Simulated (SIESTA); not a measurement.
**ZnSnAs2 under changes of volume**

One of the cells (25.038 Å³/atom); the others are scaled copies at fixed shape and fractional positions:

```
Sn As Zn
1.0
    -2.92550    2.92550    5.85100
     2.92550   -2.92550    5.85100
     2.92550    2.92550   -5.85100
Sn As Zn
2 4 2
Direct
  0.25000 0.75000 0.50000
  0.50000 0.50000 0.00000
  0.11200 0.62500 0.98700
  0.87500 0.88800 0.51300
  0.63800 0.12500 0.01300
  0.37500 0.36200 0.48700
  0.75000 0.25000 0.50000
  0.00000 0.00000 0.00000
```

```yaml
Program: SIESTA 5.4.2
Functional: PBEsol
Potentials_or_basis: PseudoDojo 0.4 standard (PBEsol files)
Basis: DZP (energy shift 0.003 Ry; two zetas on semicore shells)
Grid_cutoff: 800 Ry
Energy_shift: 0.003 Ry
k_mesh: 5 × 5 × 5
Occupations: fermi-dirac, width 0.05 eV
Spin: no spin polarisation
```

| volume (Å³/atom) | energy over the lowest point (meV/atom) | pressure (GPa) | gap on the mesh (eV) | largest force (eV/Å) |
| --- | --- | --- | --- | --- |
| 23.536 | 30.37 | 5.9 | 0.42 | 0.946 |
| 24.037 | ? | ? | ? | ? |
| 24.537 | 5.52 | 2.3 | 0.17 | 0.815 |
| 25.038 | 0.60 | 0.9 | none | 0.733 |
| 25.539 | 0.00 | -0.5 | none | 0.676 |
| 26.040 | 3.90 | -1.7 | none | 0.633 |
| 26.540 | 10.83 | -2.7 | none | 0.577 |

**Question.** What does the run at 24.037 Å³/atom give?

**Answer.** Energy over the lowest point 15.19 meV/atom; pressure 3.9 GPa; gap on the mesh 0.29 eV; largest force 0.887 eV/Å.

Worked out: A Birch-Murnaghan fit of order 3 (a polynomial in V^(-2/3)) to the other rows has its minimum at 25.34 Å³/atom with B0 = V·E''(V) = 67 GPa and B' = 4.1 at fixed shape and positions, which overstates the stiffness. It gives 15.21 meV/atom at 24.037 Å³/atom, against the run's 15.19, and -dE/dV = 4.0 GPa, against 3.9.

Energies are extrapolated to zero smearing.

Caveats: short orbitals over semicore shells can move pressures by several GPa; the valence orbitals were made in a potential fitted to the semicore shell under them, which widens gaps by tenths of an eV or more; the basis of atomic orbitals isn't converged, which shifts pressures, moduli and gaps; spin-orbit coupling is left out, which moves the levels of the heavy elements (some runs); an odd mesh through Γ misses points on the zone boundary, where band edges often lie (some runs).

A gap of «none» marks a metal or a gap under the smearing width.

Run times: 7 timed runs behind this (PBEsol single point; inputs of 8 atoms) took 1.9 to 2.2 min of wall time each (median 2.1 min), on one thread of AMD EPYC 9R45 (Zen 5). Launch command of the longest: `siesta < ZnSnAs2.fdf > ZnSnAs2.out 2>&1`. The hosts were shared with other jobs.
